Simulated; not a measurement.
# ThPd2B2C (ThB2Pd2C-type): exact exchange against the cheap answer

One table from this session's results is given with a row withheld; the runs are named, their logs left out.

Computed with an electronic-structure code (DFT at several levels, plane waves, PAW, unless a step's input says otherwise).

8 further runs of the same task are left out: 1 for a known fault of the program, 1 that didn't finish, 6 set aside as unsound or not needed.

## The starting structure

The structure is tetragonal, space group I4/mmm (No. 139). Conventional cell: a = 3.848 Å, b = 3.848 Å, c = 10.783 Å, α = 90.00°, β = 90.00°, γ = 90.00°. Around B (site symmetry 4mm) lie 1 C at 1.49 Å. Around C (site symmetry 4/mmm) lie 2 B at 1.49 Å. Pd (site symmetry -4m2) has 4 B at 2.27 Å as nearest neighbours. Th (site symmetry 4/mmm) is surrounded by 4 C at 2.72 Å and 8 B at 3.10 Å.

Structure file:

```cif
data_structure
_symmetry_space_group_name_H-M 'I4/mmm'
_symmetry_Int_Tables_number 139
_cell_length_a 3.8477
_cell_length_b 3.8477
_cell_length_c 10.7834
_cell_angle_alpha 90.000
_cell_angle_beta 90.000
_cell_angle_gamma 90.000
_cell_volume 159.65
loop_
_atom_site_label
_atom_site_type_symbol
_atom_site_symmetry_multiplicity
_atom_site_Wyckoff_symbol
_atom_site_fract_x
_atom_site_fract_y
_atom_site_fract_z
_atom_site_occupancy
B1 B 4 e 0.00000 0.00000 0.13803 1
C1 C 2 a 0.00000 0.00000 0.00000 1
Pd1 Pd 4 d 0.00000 0.50000 0.25000 1
Th1 Th 2 b 0.50000 0.50000 0.00000 1
```

This cell comes from an earlier session at PBE: 13.304 Å³/atom at 0.00 GPa, on a 8×8×8 mesh, metallic.

The cell stays fixed from here on.

Levels to run, all on a 6×6×6 mesh: PBE; CAM-B3LYP; HSE06 + D3(BJ); ωPBEh. Hardware: 8 threads of Arm Neoverse V1, shared host.

Set-up of the first run:

Input file input.yaml:

```yaml
crystal:
  lattice:
    - [-1.9238691339, 1.9238691339, 5.3916832629]
    - [1.9238691339, -1.9238691339, 5.3916832629]
    - [1.9238691339, 1.9238691339, -5.3916832629]
  atoms:
    - { symbol: B, position: [0.1380339403, 0.1380339403, 0.0] }
    - { symbol: B, position: [0.8619660597, 0.8619660597, 0.0] }
    - { symbol: C, position: [0.0, 0.0, 0.0] }
    - { symbol: Pd, position: [0.75, 0.25, 0.5] }
    - { symbol: Pd, position: [0.25, 0.75, 0.5] }
    - { symbol: Th, position: [0.5, 0.5, 0.0] }
basis:
  ecutwfc: 420
  ecutrho_ratio: 4
kpoints:
  mp_grid: { grid: [6, 6, 6] }
hamiltonian:
  xc: pbe
scf:
  occupations: { method: gaussian, width: 0.05 }
output:
  forces: true
  stress: true
  eigenvalues: true
  populations: true
  hubbard: { sites: [{ species: Th, l: f }] }
  write_density: true
  write_potential: true
  elf: true
  volumetric_format: npy
```

Command:

```sh
> dft run input.yaml --threads 8 --pin off --max-ram 12288MiB --backend cpu --events-out ev --progress --plain --runs-dir out
```

Among the steps run: PBE; CAM-B3LYP; HSE06 + D3(BJ); ωPBEh.

One of the session's tables, all rows but one given; the rest of the session is left out.

| level | pressure (GPa) |
| --- | --- |
| PBE | -0.2 |
| CAM-B3LYP | -0.6 |
| HSE06 + D3(BJ) | ? |
| ωPBEh | -1.7 |

Estimate the missing values for HSE06 + D3(BJ).

As computed: pressure (GPa): -9.9. In the column «pressure (GPa)» it is the lowest.

To keep in mind: «metal» means no gap on the mesh; bands that overlap can still move apart without opening one. Gaps are over this coarse mesh alone, and total energies of different levels can't be compared. The program warned that the SCF threshold is loose for the stress of this hybrid run. For a metal under a hybrid functional this mesh is coarse. Warnings in the runs' records: stress scf threshold loose, stress exchange threshold loose, filled band counts differ across k points.

Timing: 5 timed runs behind this (inputs of 6 atoms) needed 1.4 to 90 s of wall time each (median 38 s), on 8 threads of Arm Neoverse V1. Among them: PBE single point, 1.4 s; PBE fixed-volume relaxation, 6.1 s; wPBEh single point, 38 s; CAM-B3LYP single point, 90 s. Each time covers all that its run computed. The machines were shared, so the times are rough. The program was a development build.
